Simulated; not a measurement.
The calculation used DFT PBE, scalar-relativistic, plane waves, PAW. Settings: cutoff 420 eV, Γ-centred meshes spaced at most about 0.3 Å⁻¹, and about 0.25 Å⁻¹ or finer for metals (2π included), Gaussian smearing. No spin polarisation.

Temperature and zero-point effects are left out.

Problem. Which of these relaxed structures of Bi₂Te₂Se is the lowest in energy?
A.

Space group I-4m2 (No. 119). a = 5.938 Å, b = 5.938 Å, c = 9.746 Å, α = 90.00°, β = 90.00°, γ = 90.00°
```tsv
atom	site	symmetry	x	y	z
Bi	2b	-4m2	0.5000	0.5000	0.0000
Bi	2d	-4m2	0.5000	0.0000	0.2500
Te	4f	2mm.	0.0000	0.5000	0.4301
Se	2a	-4m2	0.0000	0.0000	0.0000
```

B.

Space group P4mm (No. 99). a = 5.349 Å, b = 5.349 Å, c = 6.470 Å, α = 90.00°, β = 90.00°, γ = 90.00°
| atom | site | symmetry | x | y | z |
| --- | --- | --- | --- | --- | --- |
| Bi | 2c | 2mm. | 0.0000 | 0.5000 | 0.1180 |
| Te | 2c | 2mm. | 0.0000 | 0.5000 | 0.6693 |
| Se | 1b | 4mm | 0.5000 | 0.5000 | 0.5743 |

C.

Space group P6/mmm (No. 191). a = 5.470 Å, b = 5.470 Å, c = 8.555 Å, α = 90.00°, β = 90.00°, γ = 120.00°
```tsv
atom	site	symmetry	x	y	z
Bi	2e	6mm	0.0000	0.0000	0.6875
Te	2d	-6m2	0.3333	0.6667	0.5000
Se	1a	6/mmm	0.0000	0.0000	0.0000
```

D.

Space group R-3m:H (No. 166). a = 4.350 Å, b = 4.350 Å, c = 32.023 Å, α = 90.00°, β = 90.00°, γ = 120.00°
| atom | site | symmetry | x | y | z |
| --- | --- | --- | --- | --- | --- |
| Bi | 6c | 3m | 0.6667 | 0.3333 | 0.9418 |
| Te | 6c | 3m | 0.3333 | 0.6667 | 0.8866 |
| Se | 3a | -3m | 0.0000 | 0.0000 | 0.0000 |

Solution. D. The next of these, A, lies 0.53 eV/atom higher. Counting Se or Te atoms around Bi (for each partner element, those within 1.25 times its shortest distance or 1.15 times the sum of covalent radii, where it is the nearest in units of that sum or under 1.3; a plus sign parts groups by distance over the sum of covalent radii; a slash parts the counts of unlike sites): D has Bi 6; A has Bi 2/4; B has Bi 1+1; C has Bi 1+6. Origin: A, B and C, invented; D, reached from a Materials Project cell.

The k mesh leaves some 4 meV/atom of noise in the energy of each metallic cell. Weakly bound directions are ill-defined at this level, which has no dispersion term (R-3m), and this can change margins and order among such cells. Spin–orbit coupling, which can matter for Bi and Te, is left out. Cells relaxed within their symmetry can be saddle points. Some types were kept out of the candidates beforehand, so the set may lack a known form.
